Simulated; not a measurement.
All cells below were computed with r2SCAN (plane-wave PAW, no spin polarisation, atoms fixed as given).

Problem. Rank them by pressure, from most stretched to most compressed.
A.
Lu2AlGe2 (500 eV, 8×8×8 mesh on the cell that ran, as a rule the primitive one, fermi-dirac 0.1 eV)
```
Lu Ge Al
1.0
     0.00000    0.00000    4.06124
     4.27135   -2.87362    2.03062
     4.27135    2.87362   -2.03062
Lu Ge Al
2 2 1
Direct
  0.50000 0.71113 0.71113
  0.50000 0.28887 0.28887
  0.78930 0.71070 0.28930
  0.21070 0.28930 0.71070
  0.00000 0.00000 0.00000
```
B.
K2RbAg (500 eV, 5×5×5 mesh on the cell that ran, as a rule the primitive one, fermi-dirac 0.118 eV)
Space group C222_1 (No. 20). a = 8.756 Å, b = 11.033 Å, c = 6.614 Å, α = 90.00°, β = 90.00°, γ = 90.00°
```csv
atom,site,symmetry,x,y,z
Rb,4a,2..,0.7302,0.5000,0.5000
Ag,4b,.2.,0.0000,0.4960,0.7500
K,8c,1,0.8510,0.8270,0.4870
```
C.
SrCd2Ge2 (500 eV, 8×8×8 mesh on the cell that ran, as a rule the primitive one, fermi-dirac 0.0388 eV)
Space group I4/mmm (No. 139). a = 4.594 Å, b = 4.594 Å, c = 11.715 Å, α = 90.00°, β = 90.00°, γ = 90.00°
| atom | site | symmetry | x | y | z |
| --- | --- | --- | --- | --- | --- |
| Sr | 2a | 4/mmm | 0.0000 | 0.0000 | 0.0000 |
| Ge | 4e | 4mm | 0.5000 | 0.5000 | 0.8910 |
| Cd | 4d | -4m2 | 0.5000 | 0.0000 | 0.7500 |

Solution. C (-1.6 GPa), A (-0.3 GPa), B (3.6 GPa).

Origins: Lu2AlGe2, a known structure type with other elements, at an estimated volume; SrCd2Ge2, a database entry at a rescaled volume; K2RbAg, a known structure type with other elements, at an estimated volume.

Cost: 3 timed runs behind this (inputs of 5 to 8 atoms) needed 2 to 5.4 min of wall time each, on one thread (processor not recorded). The program was a development build.
